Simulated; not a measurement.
## A run on CoSn2 that went wrong

The input below was meant for crystalline CoSn2, with r2SCAN, plane waves and PAW.

```yaml
crystal:
  lattice:
    - [-1.6841058025, 1.6841058025, 1.4438594445]
    - [1.6841058025, -1.6841058025, 1.4438594445]
    - [1.6841058025, 1.6841058025, -1.4438594445]
  atoms:
    - { symbol: Co, position: [0.25, 0.25, 0.0], spin: 1.11 }
    - { symbol: Co, position: [0.75, 0.75, 0.0], spin: -1.12 }
    - { symbol: Sn, position: [0.658, 0.158, 0.816] }
    - { symbol: Sn, position: [0.158, 0.342, 0.5] }
    - { symbol: Sn, position: [0.342, 0.842, 0.184] }
    - { symbol: Sn, position: [0.842, 0.658, 0.5] }
basis:
  ecutwfc: 500
kpoints:
  mp_grid: { grid: [8, 8, 8] }
hamiltonian:
  xc: r2scan
scf:
  occupations: { method: gaussian, width: 0.1 }
  max_iter: 94
output:
  forces: true
  stress: true
  eigenvalues: true
  populations: true
magnetization:
  spin_polarized: true
```

Command:

```bash
dft run input.yaml --threads 1 --pin off --max-ram 2560MiB --backend cpu --events-out ev --progress --plain --runs-dir out
```

From the log (HF is the Harris–Foulkes energy, dr2 the density residual in eV):

```text
Symmetry: 8 space group operations
Space group: I422 (ITA 97), of the structure as read, at distance tolerance 2.5e-5 Å
k-points: 59 of 512 (time reversal used)
PAW frozen core: Co, regenerated for the run's functional (the file was generated under x = pbe(κ = 0.804, μ = 0.2195), c = pbe(β = 0.0667))
PAW frozen core: Sn, regenerated for the run's functional (the file was generated under x = pbe(κ = 0.804, μ = 0.2195), c = pbe(β = 0.0667))
Initial density: superposition of atomic densities
Starting moments: Σ|m| = 2.23 μB on 2 of 6 sites
SCF iter   1: HF=-33369.221578 eV  Δρ=6.44e-1 (↑6.44e-1 ↓6.43e-1) dr2=7.67e1  dr2_τ=5.20e0  dr2_m=3.77e0  M=-0.011 μB ∫|m|=0.212 μB
spin=Collinear: Kerker preconditioning applied to the charge; magnetization (m = ρ↑ − ρ↓) channel mixes plain (no charge-response kernel on spin).
SCF iter   2: HF=-33483.678282 eV  Δρ=4.33e-1 (↑4.33e-1 ↓4.32e-1) dr2=3.53e1  dr2_τ=4.84e-1  dr2_m=2.03e0  M=-0.005 μB ∫|m|=0.164 μB  κ⁻¹=1.0e0(r=1)
SCF iter   3: HF=-33618.715601 eV  Δρ=1.60e-1 (↑1.60e-1 ↓1.59e-1) dr2=7.08e0  dr2_τ=5.15e-2  dr2_m=2.15e-1  M=-0.002 μB ∫|m|=0.055 μB  κ⁻¹=7.0e-2(r=2)
SCF iter   4: HF=-33631.903874 eV  Δρ=7.26e-2 (↑7.25e-2 ↓7.26e-2) dr2=2.84e0  dr2_τ=1.22e-2  dr2_m=7.20e-3  M=-0.003 μB ∫|m|=0.007 μB  κ⁻¹=3.7e-3(r=3)
   ...
SCF iter  17: HF=-33628.281258 eV  Δρ=1.18e-5 (↑1.14e-5 ↓1.18e-5) dr2=4.35e-8  dr2_τ=1.13e-9  dr2_m=1.33e-9  M=0.000 μB ∫|m|=0.000 μB  κ⁻¹=8.4e-8(r=8)
SCF iter  18: HF=-33628.281258 eV  Δρ=3.12e-6 (↑3.12e-6 ↓3.10e-6) dr2=2.58e-9  dr2_τ=8.49e-11  dr2_m=6.53e-11  M=0.000 μB ∫|m|=0.000 μB  κ⁻¹=2.2e-7(r=8)
SCF iter  19: F=-33628.281258 eV  HF=-33628.281258 eV  Δρ=1.19e-6 (↑1.19e-6 ↓1.14e-6) dr2=3.09e-10  dr2_τ=2.66e-11  dr2_m=1.84e-12  M=0.000 μB ∫|m|=0.000 μB
SCF 1 converged in 19 iterations: F = -33628.281258 eV  dr2 = 3.09e-10
WARN: the starting moments were not kept: the SCF closed with an absolute magnetisation of 2.6e-6 μB, where they sum to 2.23 μB in size (2 sites). That is at most 0.1 of that sum. Measured as dr2_m measures the in/out step, that magnetisation stands 1.5e-12 eV from none, at or under the dr2_threshold of 1.0e-7 eV: it is no larger than a step whose dr2_m would equal this threshold. The system may hold no moment …
SCF converged after 19 iterations
Magnetization: 0.0000 μB (45.0000 up, 45.0000 down)
Absolute magnetization: 0.0000 μB (∫|ρ↑−ρ↓|, with the PAW one-centre terms)
Per-site moments (μB) at R_I (Å): [(-1.4590e-7, 0.5955), (1.4183e-7, 0.5955), (2.7122e-7, 0.6022), (2.7122e-7, 0.6022), (2.7122e-7, 0.6022), (2.7122e-7, 0.6022)]
Free energy (F): -33628.281258 eV
E sigma→0 (E₀):  -33628.276504 eV
Entropy (-TS):   -0.009508 eV (-1.585 meV/atom)
Fermi energy:    112.478837 eV
--- Forces (eV/Å), atoms counted from 1 ---
  atom   1  Co    -0.00000000     0.00000000     0.00000000
  atom   2  Co     0.00000000     0.00000000     0.00000000
  atom   3  Sn    -3.08855186    -3.08855186     0.00000000
  atom   4  Sn     3.08855186    -3.08855186     0.00000000
  atom   5  Sn     3.08855186     3.08855186     0.00000000
  atom   6  Sn    -3.08855186     3.08855186     0.00000000
--- Stress (GPa, compression-positive) ---
    14556.242629       0.000000      -0.000000
        0.000000   14556.242629       0.000000
       -0.000000       0.000000   13829.428987
  P = ⅓ Tr σ = 14313.9714 GPa (143139.714 kbar)
```

Task: What is the cause?
A. Lattice vectors converted from bohr twice
B. A charge on a gapped cell under fixed occupations
C. An SCF threshold too tight for the iterations allowed
D. A Hubbard U on a shell that the atom lacks
E. Cartesian positions typed as fractional ones

Result: A. Every length is 0.529 of its true value, so the cell is crushed to 15 % of its volume. The cure is the vectors in angstrom.

The change to the input (which also takes the iteration limit of the reference run):

```diff
 crystal:
   lattice:
-    - [-1.6841058025, 1.6841058025, 1.4438594445]
-    - [1.6841058025, -1.6841058025, 1.4438594445]
-    - [1.6841058025, 1.6841058025, -1.4438594445]
+    - [-3.1825, 3.1825, 2.7285]
+    - [3.1825, -3.1825, 2.7285]
+    - [3.1825, 3.1825, -2.7285]
   atoms:
-    - { symbol: Co, position: [0.25, 0.25, 0.0], spin: 1.11 }
-    - { symbol: Co, position: [0.75, 0.75, 0.0], spin: -1.12 }
+    - { symbol: Co, position: [0.25, 0.25, 0.0], spin: 1.22 }
+    - { symbol: Co, position: [0.75, 0.75, 0.0], spin: -1.39 }
 scf:
-  max_iter: 94
```

Result of the mended run: a pressure of -0.68 GPa, site moments (μB) Co +1.01, Co -1.02. The faulty run's energy lay 131 eV per atom higher. The faulty run also carried warnings: seeded moment not kept.

Time of the mended run: 5.2 min on 1 thread of Oxide Virtual Turin-like Processor (Zen 5), with other jobs on the host, peak memory 1.1 GiB.